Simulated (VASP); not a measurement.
A run of VASP 6.6.1:

The input INCAR:

```
PREC = Accurate
ENCUT = 600
EDIFF = 1E-6
ISMEAR = -1
SIGMA = 0.05
LREAL = False
LASPH = True
NELM = 100
ALGO = Fast
ISIF = 3
LWAVE = False
LCHARG = False
GGA = PE
IBRION = 2
NSW = 60
EDIFFG = -0.005
```

KPOINTS

```
Automatic mesh
0
Gamma
  5 5 5
```

POSCAR

```
LiTaO3
1.0
    2.5770000000      1.4878316437      4.5943333333
   -2.5770000000      1.4878316437      4.5943333333
    0.0000000000     -2.9756632874      4.5943333333
Ta O Li
2 6 2
Direct
    0.4991000000      0.4991000000      0.4991000000
    0.9991000000      0.9991000000      0.9991000000
    0.1363000000      0.7735700000      0.3807300000
    0.7735700000      0.3807300000      0.1363000000
    0.3807300000      0.1363000000      0.7735700000
    0.8807300000      0.2735700000      0.6363000000
    0.6363000000      0.8807300000      0.2735700000
    0.2735700000      0.6363000000      0.8807300000
    0.2192000000      0.2192000000      0.2192000000
    0.7192000000      0.7192000000      0.7192000000
```

Potentials or basis: VASP PAW PBE potentials, release 64 (Ta_pv, O, Li_sv).

Launch:

```bash
$ cat potpaw_PBE.64/Ta_pv/POTCAR potpaw_PBE.64/O/POTCAR potpaw_PBE.64/Li_sv/POTCAR > POTCAR
$ mpirun -np 1 vasp_std > vasp.out
```

Hardware: 1 thread of Intel(R) Xeon(R) 6975P-C (Granite Rapids) (shared host).

**Question.** How long does it take, and how much memory?

**Answer.** It took 16 min on 1 thread of Intel(R) Xeon(R) 6975P-C (Granite Rapids), with other jobs on the host, peak memory 0.41 GiB. Counts: scf iterations 165, k points 19, ion steps 17.
